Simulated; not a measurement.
## Ni: the effect of fixed moment

The system is Ni.

```
Ni
1.0
     0.00000    1.73757    1.73757
     1.73757    0.00000    1.73757
     1.73757    1.73757    0.00000
Ni
1
Direct
  0.00000 0.00000 0.00000
```

Alike in all runs:

| Property | Result |
| --- | --- |
| Program | unnamed code |
| Task | single point |
| Functional | PBE |
| Potentials or basis | built-in PAW |
| Cutoff | 420 eV (not typed: the program's choice for these potentials) |
| k mesh | 11 × 11 × 11 |
| Occupations | fermi-dirac, width 0.05 eV |

```csv
fixed moment,spin,starting moments,energy over the lowest run (meV/atom),pressure (GPa)
0,"collinear spin, program default start",-,52.0,7.0
0.2,"collinear spin, ferromagnetic start",[0.2] μB,43.3,7.1
0.5,"collinear spin, ferromagnetic start",[0.5] μB,0.0,7.6
0.8,"collinear spin, ferromagnetic start",[0.8] μB,15.1,9.7
1,"collinear spin, ferromagnetic start",[1.0] μB,84.2,11.9
1.2,"collinear spin, ferromagnetic start",[1.2] μB,240.3,15.1
1.5,"collinear spin, ferromagnetic start",[1.5] μB,?,?
2,"collinear spin, ferromagnetic start",[2.0] μB,1752.0,38.1
```

Question: What does the run with fixed moment 1.5 give?

Answer: Energy over the lowest run 601.2 meV/atom; pressure 21.2 GPa.

Worked out: A parabola through the other rows of the energy over the lowest run, of slope 1610 meV/atom per unit of fixed moment there, gives 720.8 meV/atom, against the run's 601.2. A parabola through the other rows of the pressure, of slope 25.8 GPa per unit of fixed moment there, gives 22.4 GPa, against the run's 21.2.

Caveats: the total moment is fixed, so each spin has its own Fermi level; the thresholds are loose for stress; the pressure on the cell as given is tens of GPa (some runs).

Time and hardware: 8 timed runs behind this (PBE single point) took 0.43 to 0.57 s of wall time each (median 0.47 s), on 2 threads of Intel Xeon 6975P-C (Granite Rapids). Launch command: `dft run input.yaml --threads 2 --pin off --max-ram 5632MiB --backend cpu --events-out ev --progress --plain --runs-dir out`. The hosts were shared with other jobs. The program was a development build.
